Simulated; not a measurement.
The cell is OsSi (P2_13) from a database structure; cell and atoms were relaxed with r2SCAN. Space group P2_13 (No. 198), cubic; conventional cell a = 4.758 Å, 13.46 Å³ an atom. Si has 7 Os at 2.37–2.77 Å; Os has 7 Si at 2.37–2.77 Å.

```
Si Os
1.0
     4.75780    0.00000    0.00000
     0.00000    4.75780    0.00000
     0.00000    0.00000    4.75780
Si Os
4 4
Direct
  0.16445 0.33555 0.66445
  0.33555 0.66445 0.16445
  0.66445 0.16445 0.33555
  0.83555 0.83555 0.83555
  0.87640 0.62360 0.37640
  0.62360 0.37640 0.87640
  0.37640 0.87640 0.62360
  0.12360 0.12360 0.12360
```

3 runs of the program on this cell differ in the functional (and in the settings that go with it). Levels are in eV from each run's valence top; v1 is the last filled band, c1 the first empty one.

Run A, mean stress +3.9 GPa (compression positive):
```tsv
point	v5	v3	v1	c1	c2	c3
Γ	-0.67	-0.67	-0.20	1.64	1.64	1.64
M	-2.50	-2.05	-0.92	1.48	1.48	1.94
R	-1.75	-1.18	-1.18	1.20	1.20	1.20
X	-2.42	-0.99	-0.20	0.78	0.78	2.63
```

Run B, mean stress 0.0 GPa (compression positive):
```tsv
point	v5	v3	v1	c1	c2	c3
Γ	-0.69	-0.69	-0.21	1.59	1.59	1.59
M	-2.54	-2.09	-0.94	1.39	1.39	1.95
R	-1.79	-1.24	-1.24	1.14	1.14	1.14
X	-2.48	-1.02	-0.21	0.68	0.68	2.63
```

Run C, mean stress -5.8 GPa (compression positive):
```tsv
point	v5	v3	v1	c1	c2	c3
Γ	-0.64	-0.64	-0.18	1.37	1.37	1.37
M	-2.47	-2.01	-0.89	1.24	1.24	1.68
R	-1.71	-1.16	-1.16	0.93	0.93	0.93
X	-2.37	-0.95	-0.20	0.53	0.53	2.35
```

Question: Match the runs to LDA, r2SCAN, DDH-PBE0.

Answer: A is DDH-PBE0, B is r2SCAN, C is LDA. In order of the gap: LDA 0.47, r2SCAN 0.62, DDH-PBE0 0.71 eV. The stress vanishes for r2SCAN, which relaxed the cell.

(Simulation; spin polarisation is off.)

Spin-orbit coupling is left out, which matters wherever the heavy atoms make up the band edges.

The program warns that its thresholds are loose for a hybrid's stress.

The meshes of the hybrids are coarse, so their gaps aren't converged to the digits shown.

Run times: 7 timed runs behind this (inputs of 8 atoms) needed 5.5 to 52 s of wall time each (median 18 s), on 2 threads of AMD EPYC 7R13 (Zen 3), plus one NVIDIA H100 GPU for one of the runs. Of these: LDA single point, 5.5 s on 2 threads; PBE band structure, 10 s on 2 threads; r2SCAN single point, 11 s on 2 threads; PBE relaxation, 18 s on 2 threads; r2SCAN relaxation, 38 s on 2 threads. Each time covers all that its run computed. The hosts were shared with other jobs. The program was a development build.
